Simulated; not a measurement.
Crystal: La3AlN.

```
CELL_PARAMETERS angstrom
5.09752 0.00000 0.00000
0.00000 5.09752 0.00000
0.00000 0.00000 5.09752
ATOMIC_POSITIONS crystal
La 0.50000 0.00000 0.50000
La 0.00000 0.50000 0.50000
La 0.50000 0.50000 0.00000
Al 0.00000 0.00000 0.00000
N 0.50000 0.50000 0.50000
```

The cell comes from a database or a generator and needn't be the stable form of this composition.

Base run:

| Item | Value |
| --- | --- |
| Program | unnamed code |
| Functional | PBEsol |
| Potentials or basis | built-in PAW |
| Cutoff | 420 eV |
| Density cutoff | 1680 eV |
| k mesh | 5 × 5 × 5 |
| Occupations | fermi-dirac, width 0.05 eV |
| Spin | no spin polarisation |
| Hubbard terms | La f U = 4 eV |

Its results: band gap on the k mesh none (metal or under the smearing width); pressure -1.1 GPa.

Question: The run is repeated on the same cell with these changes: hubbard terms from La f U = 4 eV to none; hubbard projectors from ortho-atomic (the default) to none. What comes out?

Answer: Band gap on the k mesh none (metal or under the smearing width); pressure -2.6 GPa.

Caveats: the PAW data sets come from PBE, with cores solved anew for the run's functional, which leaves a small shift of forces and pressure; the density of states is complete only up to the lowest level of the last band computed; the magnetic or orbital state may not be the lowest (some runs); U without spin polarisation on a metal has little footing (some runs).

Not every run made on this cell is shown here.

Of two timed runs behind this (inputs of 5 atoms), the shorter took 2.5 s of wall time and the longer 3.5 s, on 2 threads of Intel Xeon 6975P-C (Granite Rapids). Launch command: `dft run input.yaml --threads 2 --pin off --max-ram 5632MiB --backend cpu --events-out ev --progress --plain --runs-dir out`. The hosts were shared with other jobs. The program was a development build.
